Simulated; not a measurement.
Crystal: BaGaGeH.

```
Ba Ge Ga H
1.0
     4.33440    0.00000    0.00000
    -2.16720    3.75370    0.00000
     0.00000    0.00000    5.18950
Ba Ge Ga H
1 1 1 1
Direct
  0.00000 0.00000 0.00000
  0.33333 0.66667 0.44370
  0.66667 0.33333 0.54320
  0.66667 0.33333 0.87300
```

Base run:

* Program: an electronic-structure code
* Functional: HSE06 form with a typed share of exact exchange
* Potentials or basis: built-in PAW
* Cutoff: 420 eV (not typed: the program's choice for these potentials)
* k mesh: 4 × 4 × 3
* Occupations: fermi-dirac, width 0.05 eV
* Spin: no spin polarisation

Its results: band gap on the k mesh 1.13 eV, indirect (least direct gap 1.31 eV); pressure 0.3 GPa; largest force 0.085 eV/Å.

**Question.** The run is repeated on the same cell with these changes: screening (1/å) from 0.2 to 0.15. What comes out?

**Answer.** Band gap on the k mesh 1.24 eV, indirect (least direct gap 1.41 eV); pressure 0.2 GPa; largest force 0.084 eV/Å.

Caveats: odd divisions of the mesh miss points on the zone boundary, where band edges often lie, so the gap on the mesh can be too wide; spin-orbit coupling is left out, which moves the levels of the heavy elements; the PAW data sets come from PBE, with cores solved anew for the run's functional, which leaves a small shift of forces and pressure; the thresholds are loose for stress.

A k mesh can miss the band edges.

Two timed runs behind this (inputs of 4 atoms) took 22 s of wall time each, on 2 threads of Intel Xeon Platinum 8559C (Emerald Rapids). Launch command: `dft run input.yaml --threads 2 --pin off --max-ram 5632MiB --backend cpu --events-out ev --progress --plain --runs-dir out`. The hosts were shared with other jobs. The program was a development build.
